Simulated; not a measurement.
NbPd₃

```yaml
crystal:
  lattice:
    - [-1.93500, 1.93500, 3.98000]
    - [1.93500, -1.93500, 3.98000]
    - [1.93500, 1.93500, -3.98000]
  atoms:
    - { symbol: Nb, position: [0.00000, 0.00000, 0.00000] }
    - { symbol: Pd, position: [0.75000, 0.25000, 0.50000] }
    - { symbol: Pd, position: [0.25000, 0.75000, 0.50000] }
    - { symbol: Pd, position: [0.50000, 0.50000, 0.00000] }
```

Atoms are numbered in the order listed.

The conventional cell has a = 3.870 Å, b = 3.870 Å, c = 7.960 Å, α = 90.00°, β = 90.00°, γ = 90.00°. Nb (atom 1) has 12 Pd at 2.74 to 2.78 Å as nearest neighbours. Pd (atom 2) is surrounded by 8 Pd at 2.74 to 2.78 Å and 4 Nb at 2.78 Å. Around Pd (atom 4) lie 4 Nb at 2.74 Å and 8 Pd at 2.78 Å.

The geometry is COD entry 1522416, unchecked; take it as a test cell.

Spin polarisation is left out, and whether a magnetic state lies lower isn't shown here.

All numbers are computed: DFT, PBE, all-electron LAPW, scalar-relativistic; DFT, PBE, PAW with the program's default frozen-core files, scalar-relativistic.

For LAPW: a Γ-centred 15×15×15 k mesh, Fermi–Dirac smearing of 0.03 eV, basis error target 0.5 meV/atom, no spin polarisation. PAW takes a cutoff of 420 eV at this cell. The runs share mesh, smearing and spin set-up. Values come from LAPW unless marked.

| Item | Value |
| --- | --- |
| Bader charges (from the PAW run) | Nb1 +1.41, Pd2 -0.46, Pd4 -0.49 e |
| Volume per atom | 100.6 bohr³ |

Q: Density of states at the Fermi level (0.2 eV bin): what does the calculation give?

A: 1.85 states/eV per cell.

Q: Give the computed value. Band gap.

A: none: with an odd electron count and no spin polarisation the bands can't all be full, a metal in this set-up (spin order or a larger cell could open a gap).

Q: Predict this quantity. Stress xx, yy, zz (compression positive).

A: 10.27, 10.27, 9.99 GPa.

Q: Predict this quantity. Pressure at this cell.

A: 10.18 GPa.

Q: Predict this quantity. Löwdin charges (with 1.26 e of the cell spilling out of the atomic basis, so their sizes and signs hang on that basis).

A: Nb1 -0.97, Pd2 0.75, Pd4 0.74 e.

Time and hardware: of two timed runs behind this (inputs of 4 atoms), the shorter needed 49 s of wall time and the longer 5 min, on one thread (processor not recorded). Launch command: `dft run input.yaml --threads 1 --pin off --max-ram 3072MiB --backend cpu --events-out ev --progress --plain --runs-dir out`. The program was a development build.
